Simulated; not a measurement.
## YAl$_{3}$: all-electron results

```
CELL_PARAMETERS angstrom
4.24003 0.00000 0.00000
0.00000 4.24003 0.00000
0.00000 0.00000 4.24003
ATOMIC_POSITIONS crystal
Y 0.00000 0.00000 0.00000
Al 0.00000 0.50000 0.50000
Al 0.50000 0.50000 0.00000
Al 0.50000 0.00000 0.50000
```

Atom numbers follow the list: Y1, Al2, Al3, Al4.

The cell is the one relaxed in the Materials Project (mp-11231), not relaxed further here; entries there can be hypothetical.

All numbers are computed: DFT, r2SCAN, all-electron LAPW, scalar-relativistic; DFT, r2SCAN, PAW with the program's default frozen-core files, scalar-relativistic.

For LAPW: a Γ-centred 8×8×8 k mesh, Fermi–Dirac smearing of 0.05 eV, basis error target 0.5 meV/atom, no spin polarisation. PAW takes a cutoff of 500 eV at this cell (files made with PBE, cores remade for this functional). The runs share mesh, smearing and spin set-up. Values come from LAPW unless marked.

```yaml
Pressure_at_this_cell: 3.2 kbar
Band_gap: "none: bands cross the Fermi level, a metal"
Density_of_states_at_the_Fermi_level_0.2_eV_bin: 1.26 states/eV per cell
Löwdin_charges_with_0.09_e_of_the_cell_spilling_out_of_the_atomic_basis_so_their_sizes_and_signs_hang_on_that_basis: Y1 0.06, Al2 0.01 e
Bader_charges_from_the_PAW_run: Y1 +1.26, Al2 -0.42 e
Volume_per_atom: 19.06 Å³
```

Of two timed runs behind this (inputs of 4 atoms), the shorter took 22 s of wall time and the longer 33 s, on one thread (processor not recorded). Launch command: `dft run input.yaml --threads 1 --pin off --max-ram 4096MiB --backend cpu --events-out ev --progress --plain --runs-dir out`. The program was a development build.
